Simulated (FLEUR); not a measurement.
# Te2Pd (Merenskyite) (P-3m1) in FLEUR: notebook

The runs below take Te2Pd (Merenskyite) through equation of state, band structure, with RPBE.

Program: FLEUR MaX-R8.1 (later development tree). These are calculated values, not measurements. Logs are shortened: lines on timing, memory, paths and dates and some standing lists are left out, and cuts for length are marked.

**1. The structure**

The structure is trigonal, space group P-3m1 (No. 164). Conventional cell: a = 4.037 Å, b = 4.037 Å, c = 5.126 Å, α = 90.00°, β = 90.00°, γ = 120.00°. Around Te (site symmetry 3m) lie 3 Pd at 2.66 Å. Around Pd (site symmetry -3m) lie 6 Te at 2.66 Å.

**2. Equation of state, RPBE, 22.66 Å³/atom (volume scaled by 0.94)**

inp.xml reads:

```xml
<?xml version="1.0" encoding="UTF-8" standalone="no"?>
<fleurInput fleurInputVersion="0.39">
   <comment>
      Te2Pd                                                                                               
   </comment>
   <calculationSetup>
      <cutoffs Kmax="4.58" Gmax="14.2" GmaxXC="14.2" numbands="0"/>
      <scfLoop itmax="60" minDistance="0.00001" maxIterBroyd="15" imix="Anderson" alpha="0.05" precondParam="0.0" spinf="2.0" sdNocoIR="T"/>
      <coreElectrons ctail="T" frcor="F" kcrel="0" coretail_lmax="0"/>
      <xcFunctional name="Rpbe" relativisticCorrections="F"/>
      <magnetism jspins="1"/>
      <soc l_soc="F" theta="0.0" phi="0.0" spav="F"/>
      <expertModes spex="0" secvar="F"/>
      <geometryOptimization l_f="F" forcealpha="1.0" forcemix="BFGS" epsdisp="0.00001" epsforce="0.00001"/>
      <ldaU l_linMix="F" mixParam="0.05" spinf="1.0"/>
   </calculationSetup>
   <cell>
      <bzIntegration valenceElectrons="62.0" mode="hist" fermiSmearingEnergy="0.00183747">
         <kPointListSelection listName="default-1"/>
         <!-- k-points included here -->
         <xi:include xmlns:xi="http://www.w3.org/2001/XInclude" href="kpts.xml"> </xi:include>
      </bzIntegration>
      <!-- symmetry operations included here -->
      <xi:include xmlns:xi="http://www.w3.org/2001/XInclude" href="sym.xml"> </xi:include>
      <bulkLattice scale="0.9795861087">
         <bravaisMatrix>
            <row-1>    7.6278795019479002     0.0000000000000000     0.0000000000000000</row-1>
            <row-2>   -3.8139397509739501     6.6059374257390404     0.0000000000000000</row-2>
            <row-3>    0.0000000000000000     0.0000000000000000     9.6871140599245198</row-3>
         </bravaisMatrix>
      </bulkLattice>
   </cell>
   <atomSpecies>
      <species name="Tellurium (Te)" element="Te" atomicNumber="52">
[... 19 lines left out ...]
         <electronConfig flipSpins="F">
            <coreConfig>(1s1/2) (2s1/2) (2p1/2) (2p3/2) (3s1/2) (3p1/2) (3p3/2) (3d3/2) (3d5/2)</coreConfig>
            <valenceConfig>(4s1/2) (4p1/2) (4p3/2) (5s1/2) (4d3/2) (4d5/2)</valenceConfig>
            <stateOccupation state="(5s1/2)" spinUp="0.500000" spinDown="0.500000"/>
            <stateOccupation state="(4d3/2)" spinUp="1.800000" spinDown="1.800000"/>
            <stateOccupation state="(4d5/2)" spinUp="2.700000" spinDown="2.700000"/>
         </electronConfig>
         <energyParameters s="5" p="5" d="4" f="4"/>
         <lo type="SCLO" l="0" n="4" eDeriv="0"/>
         <lo type="SCLO" l="1" n="4" eDeriv="0"/>
         <lo type="SCLO" l="1" n="4" eDeriv="1"/>
         <lo type="SCLO" l="2" n="4" eDeriv="2"/>
         <lo type="SCLO" l="3" n="4" eDeriv="2"/>
      </species>
   </atomSpecies>
   <atomGroups>
      <atomGroup species="Tellurium (Te)">
         <relPos label="                   1">-1.000/3.000 1.000/3.000 -1.000/4.000</relPos>
         <relPos label="                   2">1.000/3.000 -1.000/3.000 1.000/4.000</relPos>
         <force calculate="T" relaxXYZ="TTT"/>
      </atomGroup>
      <atomGroup species="Palladium (Pd)">
         <relPos label="                   3">.0000000000 .0000000000 .0000000000</relPos>
         <force calculate="T" relaxXYZ="TTT"/>
      </atomGroup>
   </atomGroups>
   <output dos="F" band="F" slice="F">
      <checks vchk="F" cdinf="F"/>
      <bandDOS minEnergy="-.5*Htr" maxEnergy="0.5*Htr" sigma="0.015" storeEVData="T"/>
      <vacuumDOS vacdos="F" integ="F" star="F" nstars="0" locx1="0.0" locy1="0.0" locx2="0.0" locy2="0.0" nstm="0" tworkf="0.0"/>
      <unfoldingBand unfoldBand="F" supercellX="1" supercellY="1" supercellZ="1"/>
      <plotting iplot="0" polar="F">
         <plot TwoD="T" vec1="  1.0  0.0  0.0" vec2="  0.0  1.0  0.0" vec3="  0.0  0.0  1.0" zero="  0.0  0.0  0.0" file="plot"/>
      </plotting>
      <chargeDensitySlicing numkpt="0" minEigenval="0.0" maxEigenval="0.0" nnne="0" pallst="F"/>
      <specialOutput eonly="F"/>
      <moessbauerParams electricFieldGradient="T" isomerShift="T" coreHyperfine="T" valenceHyperfine="T"/>
      <magneticCircularDichroism mcd="F" energyLo="-10.0" energyUp="0.0"/>
   </output>
  <!-- We include the file relax.xml here to enable relaxations (see documentation) -->
  <xi:include xmlns:xi="http://www.w3.org/2001/XInclude" href="relax.xml"> <xi:fallback/> </xi:include>
</fleurInput>
```

Potentials or basis: all-electron, FLAPW.

Run with:

```bash
$ inpgen -f crystal.txt -profile fastHighL
$ # inp.xml edited to the form shown
$ fleur_MPI
```

The program printed:

```text
Welcome to FLEUR        (www.flapw.de)
      MaX-Release 8.1          (www.max-centre.eu)

 ========== k-point set info ==========
 Selected k-point list: default-1
 k-point list type: mesh
 8 x 8 x 5
 Number of k points: 40

 ------------Calculation Setup---------------------------
 Number of MPI-tasks      :            1
 Number of PE/node        :            1
 Number of OMP-threads    :            1
 Most efficient MPI parallelization for:
           1           2           4           5           8          10          20          40
 Additional eigenvalue parallelization possible
 Number of basis functions:          914
 Approximate size of matrices (H+S) per k-point:         0.012 GB
 --------------------------------------------------------
 Iteration:     1   Distance:       9.74248789 me/bohr^3
 Iteration:     2   Distance:       8.53759836 me/bohr^3
 Iteration:     3   Distance:       4.78933442 me/bohr^3
 Iteration:     4   Distance:       2.43635228 me/bohr^3
 Iteration:     5   Distance:       2.34712966 me/bohr^3
 Iteration:     6   Distance:       0.49543232 me/bohr^3
 Iteration:     7   Distance:       0.52959854 me/bohr^3
 Iteration:     8   Distance:       0.09348461 me/bohr^3
 Iteration:     9   Distance:       0.06790719 me/bohr^3
 Iteration:    10   Distance:       0.01928184 me/bohr^3
 Iteration:    11   Distance:       0.00635013 me/bohr^3
 Iteration:    12   Distance:       0.00445183 me/bohr^3
 Iteration:    13   Distance:       0.00138169 me/bohr^3
 Iteration:    14   Distance:       0.00018594 me/bohr^3
 Iteration:    15   Distance:       0.00016481 me/bohr^3
 Iteration:    16   Distance:       0.00015297 me/bohr^3
 Iteration:    17   Distance:       0.00008482 me/bohr^3
 Iteration:    18   Distance:       0.00005315 me/bohr^3
 Iteration:    19   Distance:       0.00001983 me/bohr^3
 Iteration:    20   Distance:       0.00001417 me/bohr^3
 Iteration:    21   Distance:       0.00000223 me/bohr^3

 ********************************************************************
 Run finished successfully
 Stop message:
   all done
 ********************************************************************
```

Wall time 3.2 min (1 thread of Arm Neoverse V2, shared host); peak memory 0.1 GiB.

What came out:

```yaml
Free_energy: -507265.8866 eV
Band_gap_on_the_k_mesh: none (metal or under the smearing width)
Valence_electrons_inside_the_program's_atomic_spheres: Te 18.45; Pd 16.73 (radii Te 2.14, Pd 2.38 bohr)
```

**3. Equation of state, RPBE, 23.15 Å³/atom (volume scaled by 0.96)**

Changes to inp.xml since step 2:

```diff
@@ -24,3 +24,3 @@
       <xi:include xmlns:xi="http://www.w3.org/2001/XInclude" href="sym.xml"> </xi:include>
-      <bulkLattice scale="0.9795861087">
+      <bulkLattice scale="0.9864848297">
          <bravaisMatrix>
```

Potentials or basis: all-electron, FLAPW.

Run with:

```bash
$ inpgen -f crystal.txt -profile fastHighL
$ # inp.xml edited to the form shown
$ fleur_MPI
```

It took 3.3 min on 1 thread of Arm Neoverse V2, shared host; peak memory 0.1 GiB.

It converged, with:

```
Free energy                                           : -507266.0264 eV
Band gap on the k mesh                                : none (metal or under the smearing width)
Valence electrons inside the program's atomic spheres : Te 18.44; Pd 16.69 (radii Te 2.14, Pd 2.38 bohr)
```

**4. Equation of state, RPBE, 24.11 Å³/atom**

Changes to inp.xml since step 3:

```diff
@@ -24,3 +24,3 @@
       <xi:include xmlns:xi="http://www.w3.org/2001/XInclude" href="sym.xml"> </xi:include>
-      <bulkLattice scale="0.9864848297">
+      <bulkLattice scale="1.0000000000">
          <bravaisMatrix>
```

Run with:

```bash
$ inpgen -f crystal.txt -profile fastHighL
$ # inp.xml edited to the form shown
$ fleur_MPI
```

Wall time 3.5 min (1 thread of Arm Neoverse V2, shared host); peak memory 0.1 GiB.

Results (log left out):

```yaml
Free_energy: -507266.2325 eV
Band_gap_on_the_k_mesh: none (metal or under the smearing width)
Valence_electrons_inside_the_program's_atomic_spheres: Te 18.42; Pd 16.63 (radii Te 2.14, Pd 2.38 bohr)
```

**5. Equation of state, RPBE, 25.08 Å³/atom (volume scaled by 1.04)**

Changes to inp.xml since step 4:

```diff
@@ -24,3 +24,3 @@
       <xi:include xmlns:xi="http://www.w3.org/2001/XInclude" href="sym.xml"> </xi:include>
-      <bulkLattice scale="1.0000000000">
+      <bulkLattice scale="1.0131594038">
          <bravaisMatrix>
```

Run with:

```bash
$ inpgen -f crystal.txt -profile fastHighL
$ # inp.xml edited to the form shown
$ fleur_MPI
```

Run time: 3.9 min. Hardware: 1 thread of Arm Neoverse V2, shared host; peak memory 0.1 GiB.

Results (log left out):

* Free energy: -507266.3562 eV
* Band gap on the k mesh: none (metal or under the smearing width)
* Valence electrons inside the program's atomic spheres: Te 18.41; Pd 16.58 (radii Te 2.14, Pd 2.38 bohr)

**6. Equation of state, RPBE, 25.56 Å³/atom (volume scaled by 1.06)**

Changes to inp.xml since step 5:

```diff
@@ -24,3 +24,3 @@
       <xi:include xmlns:xi="http://www.w3.org/2001/XInclude" href="sym.xml"> </xi:include>
-      <bulkLattice scale="1.0131594038">
+      <bulkLattice scale="1.0196128224">
          <bravaisMatrix>
```

Potentials or basis: all-electron, FLAPW.

Run with:

```bash
$ inpgen -f crystal.txt -profile fastHighL
$ # inp.xml edited to the form shown
$ fleur_MPI
```

It took 4 min on 1 thread of Arm Neoverse V2, shared host; peak memory 0.11 GiB.

Results (log left out):

- Free energy: -507266.3923 eV
- Band gap on the k mesh: none (metal or under the smearing width)
- Valence electrons inside the program's atomic spheres: Te 18.40; Pd 16.56 (radii Te 2.14, Pd 2.38 bohr)

**7. Equation of state, RPBE**

No new run: the results of the series are fitted here.

Results:

```yaml
Equilibrium_volume: "26.57 Å³/atom (rough: see the caveat)"
Bulk_modulus_at_fixed_shape_and_positions: 73 GPa (rough)
```

Energy against volume, from the lowest point:
| volume (Å³/atom) | energy (meV/atom) |
| --- | --- |
| 22.664 | 168.57 |
| 23.147 | 121.99 |
| 24.111 | 53.29 |
| 25.075 | 12.04 |
| 25.558 | 0.00 |

Caveat: the minimum lies near or beyond the end of the volumes run; the cell was scaled at fixed shape and fractional positions, which overstates the stiffness of a crystal with free parameters, most of all of layers and chains. The run has no spin-orbit coupling, so splittings on Te are missing.

**8. Band structure, RPBE, spin-orbit coupling, no magnetisation**

Changes to inp.xml since step 6:

```diff
@@ -6,3 +6,3 @@
    <calculationSetup>
-      <cutoffs Kmax="4.58" Gmax="14.2" GmaxXC="14.2" numbands="0"/>
+      <cutoffs Kmax="4.43" Gmax="13.7" GmaxXC="13.7" numbands="150"/>
       <scfLoop itmax="60" minDistance="0.00001" maxIterBroyd="15" imix="Anderson" alpha="0.05" precondParam="0.0" spinf="2.0" sdNocoIR="T"/>
@@ -11,3 +11,3 @@
       <magnetism jspins="1"/>
-      <soc l_soc="F" theta="0.0" phi="0.0" spav="F"/>
+      <soc l_soc="T" theta="0.0" phi="0.0" spav="F"/>
       <expertModes spex="0" secvar="F"/>
@@ -24,3 +24,3 @@
       <xi:include xmlns:xi="http://www.w3.org/2001/XInclude" href="sym.xml"> </xi:include>
-      <bulkLattice scale="1.0196128224">
+      <bulkLattice scale="1.0">
          <bravaisMatrix>
@@ -34,3 +34,3 @@
       <species name="Tellurium (Te)" element="Te" atomicNumber="52">
-         <mtSphere radius="2.14" gridPoints="731" logIncrement="0.018"/>
+         <mtSphere radius="2.21" gridPoints="731" logIncrement="0.018"/>
          <atomicCutoffs lmax="9" lnonsphr="7"/>
@@ -51,3 +51,3 @@
       <species name="Palladium (Pd)" element="Pd" atomicNumber="46">
-         <mtSphere radius="2.38" gridPoints="811" logIncrement="0.016"/>
+         <mtSphere radius="2.45" gridPoints="811" logIncrement="0.016"/>
          <atomicCutoffs lmax="10" lnonsphr="8"/>
```

crystal.txt reads:

```
Te2Pd
&input cartesian=F /
4.0365000000  0.0000000000  0.0000000000
-2.0182500000  3.4957115424  0.0000000000
0.0000000000  0.0000000000  5.1262000000
1.8897261246
1.0 1.0 1.0

3
52 0.6666666667  0.3333333333  0.7500000000
52 0.3333333333  0.6666666667  0.2500000000
46 0.0000000000  0.0000000000  0.0000000000

&soc 0.0 0.0 /
&kpt div1=6 div2=6 div3=4 gamma=T /
```

inp.xml (bands) reads:

```
<?xml version="1.0" encoding="UTF-8" standalone="no"?>
<fleurInput fleurInputVersion="0.39">
   <comment>
      Te2Pd                                                                                               
   </comment>
   <calculationSetup>
      <cutoffs Kmax="4.43" Gmax="13.7" GmaxXC="13.7" numbands="150"/>
      <scfLoop itmax="60" minDistance="0.00001" maxIterBroyd="15" imix="Anderson" alpha="0.05" precondParam="0.0" spinf="2.0" sdNocoIR="T"/>
      <coreElectrons ctail="T" frcor="F" kcrel="0" coretail_lmax="0"/>
      <xcFunctional name="Rpbe" relativisticCorrections="F"/>
      <magnetism jspins="1"/>
      <soc l_soc="T" theta="0.0" phi="0.0" spav="F"/>
      <expertModes spex="0" secvar="F"/>
      <geometryOptimization l_f="F" forcealpha="1.0" forcemix="BFGS" epsdisp="0.00001" epsforce="0.00001"/>
      <ldaU l_linMix="F" mixParam="0.05" spinf="1.0"/>
   </calculationSetup>
   <cell>
      <bzIntegration valenceElectrons="62.0" mode="hist" fermiSmearingEnergy="0.00183747">
         <kPointListSelection listName="path-1"/>
         <!-- k-points included here -->
         <xi:include xmlns:xi="http://www.w3.org/2001/XInclude" href="kpts.xml"> </xi:include>
      </bzIntegration>
      <!-- symmetry operations included here -->
      <xi:include xmlns:xi="http://www.w3.org/2001/XInclude" href="sym.xml"> </xi:include>
      <bulkLattice scale="1.0">
         <bravaisMatrix>
[... 36 lines left out ...]
         <lo type="SCLO" l="1" n="4" eDeriv="0"/>
         <lo type="SCLO" l="1" n="4" eDeriv="1"/>
         <lo type="SCLO" l="2" n="4" eDeriv="2"/>
         <lo type="SCLO" l="3" n="4" eDeriv="2"/>
      </species>
   </atomSpecies>
   <atomGroups>
      <atomGroup species="Tellurium (Te)">
         <relPos label="                   1">-1.000/3.000 1.000/3.000 -1.000/4.000</relPos>
         <relPos label="                   2">1.000/3.000 -1.000/3.000 1.000/4.000</relPos>
         <force calculate="T" relaxXYZ="TTT"/>
      </atomGroup>
      <atomGroup species="Palladium (Pd)">
         <relPos label="                   3">.0000000000 .0000000000 .0000000000</relPos>
         <force calculate="T" relaxXYZ="TTT"/>
      </atomGroup>
   </atomGroups>
   <output dos="F" band="T" slice="F">
      <checks vchk="F" cdinf="F"/>
      <bandDOS minEnergy="-.5*Htr" maxEnergy="0.5*Htr" sigma="0.015" storeEVData="T"/>
      <vacuumDOS vacdos="F" integ="F" star="F" nstars="0" locx1="0.0" locy1="0.0" locx2="0.0" locy2="0.0" nstm="0" tworkf="0.0"/>
      <unfoldingBand unfoldBand="F" supercellX="1" supercellY="1" supercellZ="1"/>
      <plotting iplot="0" polar="F">
         <plot TwoD="T" vec1="  1.0  0.0  0.0" vec2="  0.0  1.0  0.0" vec3="  0.0  0.0  1.0" zero="  0.0  0.0  0.0" file="plot"/>
      </plotting>
      <chargeDensitySlicing numkpt="0" minEigenval="0.0" maxEigenval="0.0" nnne="0" pallst="F"/>
      <specialOutput eonly="F"/>
      <moessbauerParams electricFieldGradient="T" isomerShift="T" coreHyperfine="T" valenceHyperfine="T"/>
      <magneticCircularDichroism mcd="F" energyLo="-10.0" energyUp="0.0"/>
   </output>
  <!-- We include the file relax.xml here to enable relaxations (see documentation) -->
  <xi:include xmlns:xi="http://www.w3.org/2001/XInclude" href="relax.xml"> <xi:fallback/> </xi:include>
</fleurInput>
```

Run with:

```bash
$ inpgen -f crystal.txt -profile fastHighL
$ # inp.xml edited to the form shown
$ fleur_MPI
$ fleur_MPI   # second run, on inp.xml (bands)
```

Run time: 7.4 min. Hardware: 1 thread of Arm Neoverse V2, shared host; peak memory 0.22 GiB.

The run converged. Its results:

```
Free energy                                           : -507266.9870 eV
Band gap along the path                               : none (metal or under the smearing width)
Valence electrons inside the program's atomic spheres : Te 18.68; Pd 16.87 (radii Te 2.21, Pd 2.45 bohr)
```

Levels at the corners of the path, in eV from the Fermi level:
```
point  band 59  band 60  band 61  band 62  band 63  band 64  band 65  band 66
    Γ     0.01     0.01     0.60     0.60     0.88     0.88     1.77     1.77
    M    -2.95    -2.95    -2.56    -2.56     0.06     0.06     2.28     2.28
    K    -2.00    -2.00    -1.67    -1.67    -0.46    -0.46    -0.36    -0.36
    Γ     0.01     0.01     0.60     0.60     0.88     0.88     1.77     1.77
    A    -0.97    -0.97    -0.66    -0.66     1.59     1.59     1.94     1.94
    L    -2.45    -2.45    -0.42    -0.42     0.27     0.27     1.23     1.23
    H    -2.82    -2.82    -2.78    -2.78     2.20     2.20     2.48     2.48
    A    -0.97    -0.97    -0.66    -0.66     1.59     1.59     1.94     1.94
    L    -2.45    -2.45    -0.42    -0.42     0.27     0.27     1.23     1.23
    M    -2.95    -2.95    -2.56    -2.56     0.06     0.06     2.28     2.28
    K    -2.00    -2.00    -1.67    -1.67    -0.46    -0.46    -0.36    -0.36
    H    -2.82    -2.82    -2.78    -2.78     2.20     2.20     2.48     2.48
```

Core levels (eV from the Fermi level):
```tsv
atom	levels
1 Te	1s1/2 -31604.6, 2s1/2 -4841.3, 2p1/2 -4534.3, 2p3/2 -4259.9, 3s1/2 -960.1, 3p1/2 -834.1, 3p3/2 -782.9, 4s1/2 -160.3, 3d3/2 -561.3, 3d5/2 -550.6
2 Te	1s1/2 -31604.6, 2s1/2 -4841.3, 2p1/2 -4534.3, 2p3/2 -4259.9, 3s1/2 -960.1, 3p1/2 -834.1, 3p3/2 -782.9, 4s1/2 -160.3, 3d3/2 -561.3, 3d5/2 -550.6
3 Pd	1s1/2 -24154.1, 2s1/2 -3525.7, 2p1/2 -3269.1, 2p3/2 -3109.8, 3s1/2 -636.0, 3p1/2 -534.8, 3p3/2 -507.0, 3d3/2 -328.5, 3d5/2 -323.0
```

Caveat: spin-orbit coupling is added in second variation on a limited number of bands.
